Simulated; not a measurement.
MnCuO2 (Crednerite): the effect of functional

MnCuO2 (Crednerite):

```
Cu Mn O
1.0
     2.76500   -1.44200    0.00000
     2.76500    1.44200    0.00000
    -1.48671    0.00000    5.70755
Cu Mn O
1 1 2
Cartesian
  2.0216 0.0000 2.8538
  0.0000 0.0000 0.0000
  1.9554 0.0000 4.8914
  2.0879 0.0000 0.8162
```

Alike in all runs:

```yaml
Program: an electronic-structure code
Task: band structure
Potentials_or_basis: all-electron LAPW, scalar-relativistic
Cutoff: 474 eV (chosen from the basis error)
Basis_error_allowed: 0.002 eV/atom
k_mesh: 10 × 10 × 5
Occupations: fermi-dirac, width 0.05 eV
Spin: collinear spin, ferromagnetic start
Starting_moments: "[0.6, 4.0, 0.0, 0.0] μB"
```

```csv
functional,pressure (GPa),moment (μB),largest force (eV/Å)
PBEsol,14.0,3.78,5.98
LDA,6.7,3.58,5.61
r2SCAN,?,?,?
```

What does the run with functional r2SCAN give?

Pressure 18.7 GPa; moment 3.98 μB; largest force 6.89 eV/Å.

Caveats: the cell's inner coordinates are idealised or old, which leaves forces on the atoms; only a ferromagnetic start was run, and an antiferromagnetic order may lie lower in energy.

Wall-clock times with 4 atoms in the input: PBEsol band structure, 91 s; LDA band structure, 93 s; r2SCAN band structure, 1.8 min. They ran on 4 threads of Arm Neoverse V2. This isn't a like-for-like benchmark. The hosts were shared with other jobs. The program was a development build.
